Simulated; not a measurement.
Calculated electrostatic potentials at the Al nuclei for LiAl3Si9N14O2

Cell: a computed structure from the Materials Project (it need not be an observed phase).

```
Li Al Si N O
1.0
     5.71185    0.00000    0.00000
     0.01727    7.86512    0.00000
     0.03216    3.89453    6.84663
Li Al Si N O
1 3 9 14 2
Direct
  0.27676 0.33201 0.33758
  0.54426 0.75498 0.16641
  0.84360 0.42277 0.49827
  0.33897 0.57630 0.90874
  0.85014 0.48250 0.08002
  0.54373 0.17108 0.08193
  0.83842 0.08368 0.42733
  0.05320 0.83189 0.25290
  0.34053 0.91093 0.51389
  0.53963 0.09427 0.74108
  0.03892 0.91620 0.83200
  0.33248 0.51209 0.57224
  0.05241 0.24959 0.92261
  0.04487 0.99624 0.00422
  0.79697 0.31553 0.00113
  0.91331 0.33219 0.32430
  0.54669 0.01397 0.98775
  0.54318 0.34575 0.59198
  0.56349 0.05124 0.34269
  0.06581 0.94999 0.39196
  0.28256 0.66819 0.32122
  0.79887 0.01486 0.67558
  0.29707 0.99257 0.68481
  0.41382 0.67043 0.65278
  0.07467 0.38573 0.67238
  0.05271 0.66330 0.95510
  0.29308 0.30915 0.01940
  0.58070 0.59587 0.05812
  0.80793 0.69001 0.31493
```

Atom numbers follow the list; atoms alike are taken as one site, whose name carries the number of the first.

Method: Kohn–Sham DFT, PBE, plane waves and PAW, scalar-relativistic, 420 eV cutoff, Γ-centred 4×4×4 k-points, Fermi–Dirac smearing 0.02 eV.

The potential at a nucleus is that of all electrons and the other nuclei. A higher potential binds the core electrons more strongly, so differences between sites of one element are the initial-state part of core-level shifts.

Q: Rank the Al sites by the potential at the nucleus, lowest first, and give each against the lowest.
A. atom 4: 3 N at 1.82–1.87 Å, 1 O at 1.87 Å; also 1 N at 2.86 Å
B. atom 2: 2 N at 1.82–1.83 Å, 2 O at 1.82–1.84 Å
C. atom 3: 3 N at 1.82–1.87 Å, 1 O at 1.88 Å; also 2 N at 2.81–3.05 Å

A: C (0.00 V), A (0.09 V), B (0.56 V).

Run time: the run behind this (29 atoms in its input) needed 1.8 min of wall time on one thread of Intel Xeon Platinum 8488C (Sapphire Rapids). Launch command: `dft run input.yaml --threads 1 --pin off --max-ram 2560MiB --backend cpu --events-out ev --progress --plain --runs-dir out`. The host was shared with other jobs. The program was a development build.
